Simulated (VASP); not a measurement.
# TaN (P6_3/mmc) in VASP: notebook

One crystal, TaN, is run at these levels: PBEsol+U; tasks: single point.

Everything below comes from runs of VASP 6.6.1. Logs are shortened: lines on timing, memory, paths and dates and some standing lists are left out, and cuts for length are marked.

**1. The structure**

Symmetry: P6_3/mmc, No. 194, hexagonal system. The conventional cell has a = 3.048 Å, b = 3.048 Å, c = 4.918 Å, α = 90.00°, β = 90.00°, γ = 120.00°. Ta (site symmetry -3m) has 6 N at 2.15 Å and 2 Ta at 2.46 Å as nearest neighbours. Around N (site symmetry -6m2) lie 6 Ta at 2.15 Å.

**2. Single point, PBEsol+U, collinear spin, typed start**

The input, INCAR:

```
PREC = Accurate ; ENCUT = 520
EDIFF = 1E-6 ; ISMEAR = 0
SIGMA = 0.05 ; LREAL = F
LASPH = T ; NELM = 150
ALGO = Normal ; ISIF = 2
LWAVE = F ; LCHARG = F
ISPIN = 2 ; MAGMOM = 2 2 0 0
LORBIT = 11 ; LMAXMIX = 4
LDAU = T ; LDAUTYPE = 2
LDAUL = 2 -1 ; LDAUU = 4 0
LDAUJ = 0 0 ; LDAUPRINT = 1
GGA = PS ; NBANDS = 28
```

The input, KPOINTS:

```
Automatic mesh
0
Gamma
  7 7 4
```

The input, POSCAR:

```
TaN
1.0
    3.0480018400      0.0000000000      0.0000000000
   -1.5240009200      2.6396470300      0.0000000000
    0.0000000000      0.0000000000      4.9179997800
Ta N
2 2
Direct
    0.0000000000      0.0000000000      0.0000000000
    0.0000000000      0.0000000000      0.5000000000
    0.3333333333      0.6666666667      0.2500000000
    0.6666666667      0.3333333333      0.7500000000
```

Potentials or basis: VASP PAW PBE potentials, release 64 (Ta_pv, N).

The run is started by

```sh
cat potpaw_PBE.64/Ta_pv/POTCAR potpaw_PBE.64/N/POTCAR > POTCAR
mpirun -np 1 vasp_std > vasp.out
```

OUTCAR:

```text
PREC = Accurate
   ENCUT = 520
   EDIFF = 1E-6
   ISMEAR = 0
   LREAL = F
   LASPH = T
   NELM = 150
   ISIF = 2
   ISPIN = 2
   LORBIT = 11
   GGA = PS

 ion  position               nearest neighbor table
   1  0.000  0.000  0.000-   3 2.15   4 2.15   4 2.15   3 2.15   4 2.15   3 2.15   2 2.46   2 2.46

   2  0.000  0.000  0.500-   3 2.15   4 2.15   4 2.15   3 2.15   4 2.15   3 2.15   1 2.46   1 2.46

   3  0.333  0.667  0.250-   1 2.15   2 2.15   1 2.15   2 2.15   1 2.15   2 2.15
   4  0.667  0.333  0.750-   1 2.15   2 2.15   1 2.15   2 2.15   1 2.15   2 2.15

  LATTYP: Found a hexagonal cell.
 ALAT       =     3.0480018400
 C/A-ratio  =     1.6135160142

  Lattice vectors:

 A1 = (   3.0480018400,   0.0000000000,   0.0000000000)
 A2 = (  -1.5240009200,   2.6396470300,   0.0000000000)
 A3 = (   0.0000000000,   0.0000000000,   4.9179997800)

Analysis of symmetry for initial positions (statically):
=====================================================================
 Subroutine PRICEL returns:
 Original cell was already a primitive cell.

 Routine SETGRP: Setting up the symmetry group for a
 hexagonal supercell.

 Subroutine GETGRP returns: Found 24 space group operations
 (whereof 12 operations were pure point group operations)
 out of a pool of 24 trial point group operations.

The static configuration has the point symmetry D_3d.
 The point group associated with its full space group is D_6h.

Analysis of symmetry for dynamics (positions and initial velocities):
=====================================================================
 Subroutine PRICEL returns:
 Original cell was already a primitive cell.

 Routine SETGRP: Setting up the symmetry group for a
 hexagonal supercell.

 Subroutine GETGRP returns: Found 24 space group operations
 (whereof 12 operations were pure point group operations)
 out of a pool of 24 trial point group operations.

The dynamic configuration has the point symmetry D_3d.
 The point group associated with its full space group is D_6h.

Analysis of structural, dynamic, and magnetic symmetry:
=====================================================================
 Subroutine PRICEL returns:
 Original cell was already a primitive cell.

 Routine SETGRP: Setting up the symmetry group for a
 hexagonal supercell.

 Subroutine GETGRP returns: Found 24 space group operations
 (whereof 12 operations were pure point group operations)
 out of a pool of 24 trial point group operations.

The overall configuration has the point symmetry D_3d.
 The point group associated with its full space group is D_6h.

 Subroutine INISYM returns: Found 24 space group operations
 (whereof 12 operations are pure point group operations),
 and found     1 'primitive' translations

----------------------------------------------------------------------------------------

                                     Primitive cell

  volume of cell :      39.5685

  direct lattice vectors                    reciprocal lattice vectors
     3.048001840  0.000000000  0.000000000     0.328083791  0.189419265  0.000000000
    -1.524000920  2.639647030  0.000000000     0.000000000  0.378838530  0.000000000
     0.000000000  0.000000000  4.917999780     0.000000000  0.000000000  0.203334698

  length of vectors
     3.048001840  3.048001845  4.917999780     0.378838530  0.378838530  0.203334698

[... 153 lines left out ...]
  o =  0.2153  v =  0.0000 -0.2597 -0.0000 -0.0000  0.9657  0.0000  0.0000  0.0000  0.0000  0.0000      0.0000  0.0000  0.0000  0.0000  0.0000  0.0000  0.0000  0.0000  0.0000  0.0000
  o =  0.2580  v =  0.0000  0.0000  0.0000  0.0000  0.0000  0.2576  0.0000 -0.0000  0.9662  0.0000      0.0000  0.0000  0.0000  0.0000  0.0000  0.0000  0.0000  0.0000  0.0000  0.0000
  o =  0.2580  v =  0.0000  0.0000  0.0000  0.0000  0.0000  0.0000 -0.9662  0.0000  0.0000 -0.2576      0.0000  0.0000  0.0000  0.0000  0.0000  0.0000  0.0000  0.0000  0.0000  0.0000
  o =  0.2582  v =  0.2597  0.0000 -0.0000  0.9657  0.0000  0.0000  0.0000  0.0000  0.0000  0.0000      0.0000  0.0000  0.0000  0.0000  0.0000  0.0000  0.0000  0.0000  0.0000  0.0000
  o =  0.2582  v =  0.0000 -0.9657  0.0000  0.0000 -0.2597  0.0000  0.0000  0.0000  0.0000  0.0000      0.0000  0.0000  0.0000  0.0000  0.0000  0.0000  0.0000  0.0000  0.0000  0.0000
  o =  0.3851  v = -0.0000 -0.0000 -1.0000 -0.0000 -0.0000  0.0000  0.0000  0.0000  0.0000  0.0000      0.0000  0.0000  0.0000  0.0000  0.0000  0.0000  0.0000  0.0000  0.0000  0.0000
  o =  0.3853  v =  0.0000  0.0000  0.0000  0.0000  0.0000 -0.0000 -0.0000 -1.0000 -0.0000 -0.0000      0.0000  0.0000  0.0000  0.0000  0.0000  0.0000  0.0000  0.0000  0.0000  0.0000

atom =   2  type =  1  l = 2

 onsite density matrix

spin component  1

  0.2182  0.0000  0.0000 -0.0107  0.0000
  0.0000  0.2553 -0.0000  0.0000 -0.0107
  0.0000 -0.0000  0.3851 -0.0000  0.0000
 -0.0107  0.0000 -0.0000  0.2553 -0.0000
  0.0000 -0.0107  0.0000 -0.0000  0.2182

spin component  2

  0.2181  0.0000  0.0000 -0.0106  0.0000
  0.0000  0.2552 -0.0000  0.0000 -0.0106
  0.0000 -0.0000  0.3853 -0.0000  0.0000
 -0.0106  0.0000 -0.0000  0.2552 -0.0000
  0.0000 -0.0106  0.0000 -0.0000  0.2181

 occupancies and eigenvectors

  o =  0.2153  v =  0.0000  0.0000  0.0000  0.0000  0.0000  0.9662 -0.0000  0.0000  0.2576 -0.0000      0.0000  0.0000  0.0000  0.0000  0.0000  0.0000  0.0000  0.0000  0.0000  0.0000
  o =  0.2153  v =  0.0000  0.0000  0.0000  0.0000  0.0000  0.0000  0.2576 -0.0000  0.0000  0.9662      0.0000  0.0000  0.0000  0.0000  0.0000  0.0000  0.0000  0.0000  0.0000  0.0000
  o =  0.2153  v =  0.9657 -0.0000  0.0000  0.2597 -0.0000  0.0000  0.0000  0.0000  0.0000  0.0000      0.0000  0.0000  0.0000  0.0000  0.0000  0.0000  0.0000  0.0000  0.0000  0.0000
  o =  0.2153  v = -0.0000 -0.2597  0.0000 -0.0000 -0.9657  0.0000  0.0000  0.0000  0.0000  0.0000      0.0000  0.0000  0.0000  0.0000  0.0000  0.0000  0.0000  0.0000  0.0000  0.0000
  o =  0.2580  v =  0.0000  0.0000  0.0000  0.0000  0.0000 -0.2576 -0.0000 -0.0000  0.9662  0.0000      0.0000  0.0000  0.0000  0.0000  0.0000  0.0000  0.0000  0.0000  0.0000  0.0000
  o =  0.2580  v =  0.0000  0.0000  0.0000  0.0000  0.0000  0.0000 -0.9662 -0.0000 -0.0000  0.2576      0.0000  0.0000  0.0000  0.0000  0.0000  0.0000  0.0000  0.0000  0.0000  0.0000
  o =  0.2582  v = -0.2597  0.0000  0.0000  0.9657 -0.0000  0.0000  0.0000  0.0000  0.0000  0.0000      0.0000  0.0000  0.0000  0.0000  0.0000  0.0000  0.0000  0.0000  0.0000  0.0000
  o =  0.2582  v =  0.0000  0.9657  0.0000 -0.0000 -0.2597  0.0000  0.0000  0.0000  0.0000  0.0000      0.0000  0.0000  0.0000  0.0000  0.0000  0.0000  0.0000  0.0000  0.0000  0.0000
  o =  0.3851  v = -0.0000  0.0000 -1.0000  0.0000 -0.0000  0.0000  0.0000  0.0000  0.0000  0.0000      0.0000  0.0000  0.0000  0.0000  0.0000  0.0000  0.0000  0.0000  0.0000  0.0000
  o =  0.3853  v =  0.0000  0.0000  0.0000  0.0000  0.0000 -0.0000  0.0000 -1.0000  0.0000 -0.0000      0.0000  0.0000  0.0000  0.0000  0.0000  0.0000  0.0000  0.0000  0.0000  0.0000

 number of electron      32.0000002 magnetization       0.0024115

 Free energy of the ion-electron system (eV)
  ---------------------------------------------------
  ext. energy  EPLUGINS =         0.00000000
  ---------------------------------------------------
  free energy    TOTEN  =       -36.51187139 eV

  energy without entropy =      -36.51017956  energy(sigma->0) =      -36.51102548

 E-fermi :  10.2615     XC(G=0): -13.9146

 val. band max:       10.2548890043   @ k =   0.4286   0.1429   0.2500
 cond. band min:      10.3762068991   @ k =   0.0000   0.0000   0.5000
 fundamental gap:      0.1213178948
 Fermi energy:        10.2615494258

 spin component 1

 k-point     1 :       0.0000    0.0000    0.0000
  band No.  band energies     occupation
      1     -27.6141      1.00000
      2     -25.8276      1.00000
      3     -25.8276      1.00000
      4     -25.4553      1.00000
      5     -25.4553      1.00000
      6     -24.5916      1.00000
[... 733 lines left out ...]
     27      20.8265      0.00000
     28      20.8265      0.00000
 Fermi energy:        10.2615494258

 spin component 2

 k-point     1 :       0.0000    0.0000    0.0000
  band No.  band energies     occupation
      1     -27.6134      1.00000
      2     -25.8266      1.00000
      3     -25.8266      1.00000
      4     -25.4542      1.00000
      5     -25.4542      1.00000
      6     -24.5909      1.00000
[... 733 lines left out ...]
     27      20.8273      0.00000
     28      20.8273      0.00000

------------------------ aborting loop because EDIFF is reached ----------------------------------------

  FORCE on cell =-STRESS in cart. coord.  units (eV):
  Direction    XX          YY          ZZ          XY          YZ          ZX
  --------------------------------------------------------------------------------------
  -------------------------------------------------------------------------------------
  Total        8.4036427      8.4036428     31.1191380      0.0000000      0.0000000      0.0000000
  in kB      340.2738512    340.2738527   1260.0522499      0.0000000      0.0000000      0.0000000
  external PRESSURE =     646.8666513 kB  Pullay stress =       0.0000000 kB

 VOLUME and BASIS-vectors are now :
 -----------------------------------------------------------------------------
  energy-cutoff  :      520.00
  volume of cell :       39.57
      direct lattice vectors                 reciprocal lattice vectors
     3.048001840  0.000000000  0.000000000     0.328083791  0.189419265  0.000000000
    -1.524000920  2.639647030  0.000000000     0.000000000  0.378838530  0.000000000
     0.000000000  0.000000000  4.917999780     0.000000000  0.000000000  0.203334698

 POSITION                                       TOTAL-FORCE (eV/Angst)
 -----------------------------------------------------------------------------------
      0.00000      0.00000      0.00000        -0.000000      0.000000      0.000000
      0.00000      0.00000      2.45900        -0.000000      0.000000      0.000000
     -0.00000      1.75976      1.22950         0.000000     -0.000000      0.000000
      1.52400      0.87988      3.68850        -0.000000      0.000000     -0.000000
 -----------------------------------------------------------------------------------
    total drift:                               -0.000000      0.000000      0.000000

  FREE ENERGIE OF THE ION-ELECTRON SYSTEM (eV)
  ---------------------------------------------------
  free  energy   TOTEN  =       -36.5118713889 eV

  energy  without entropy=      -36.5101795644  energy(sigma->0) =      -36.51102548

 total charge

# of ion       s       p       d       tot
------------------------------------------
    1        0.341   6.313   2.606   9.260
    2        0.341   6.313   2.606   9.260
    3        1.232   2.598   0.000   3.830
    4        1.232   2.598   0.000   3.830
--------------------------------------------------
tot          3.145  17.822   5.213  26.180

 magnetization (x)

# of ion       s       p       d       tot
------------------------------------------
    1        0.000   0.000   0.000   0.000
    2        0.000   0.000   0.000   0.000
    3       -0.000  -0.000   0.000  -0.000
    4       -0.000  -0.000   0.000  -0.000
--------------------------------------------------
tot          0.000  -0.000   0.001   0.001
```

Wall time 23 s (1 thread of Intel Xeon 6975P-C (Granite Rapids), shared host); peak memory 0.19 GiB.

Results:

- Free energy: -36.5119 eV
- Pressure: 64.7 GPa
- Band gap on the k mesh: none (metal or under the smearing width)
- Net moment: 0.00 μB per cell
- Valence electrons inside the program's atomic spheres: Ta 9.26; N 3.83

Levels at points of the mesh, in eV from the Fermi level:
Spin up:
```
           k point  band 13  band 14  band 15  band 16  band 17  band 18  band 19  band 20
(0.00, 0.00, 0.00)    -3.92    -3.92    -3.91    -1.75    -1.75    -0.42    -0.42     2.39
(0.00, 0.00, 0.50)    -6.46    -6.46    -0.28    -0.28     0.11     0.11     0.11     0.11
```
Spin down:
| k point | band 14 | band 15 | band 16 | band 17 | band 18 | band 19 |
| --- | --- | --- | --- | --- | --- | --- |
| (0.00, 0.00, 0.00) | -3.92 | -3.91 | -1.74 | -1.74 | -0.42 | -0.42 |
| (0.00, 0.00, 0.50) | -6.46 | -0.28 | -0.28 | 0.12 | 0.12 | 0.12 |

Eigenvalues of the final occupation matrices:
| site | spin | trace | eigenvalues |
| --- | --- | --- | --- |
| site 1 d | 1 | 1.33 | 0.22 0.22 0.26 0.26 0.39 |
| site 1 d | 2 | 1.33 | 0.22 0.22 0.26 0.26 0.39 |
| site 2 d | 1 | 1.33 | 0.22 0.22 0.26 0.26 0.39 |
| site 2 d | 2 | 1.33 | 0.22 0.22 0.26 0.26 0.39 |

Caveat: the pressure on the cell as given is tens of GPa; the PAW data sets were made with another functional, which shifts forces and pressure a little. Spin-orbit coupling is left out, which matters for the levels of Ta.

(Part 1 of 2 ends here.)
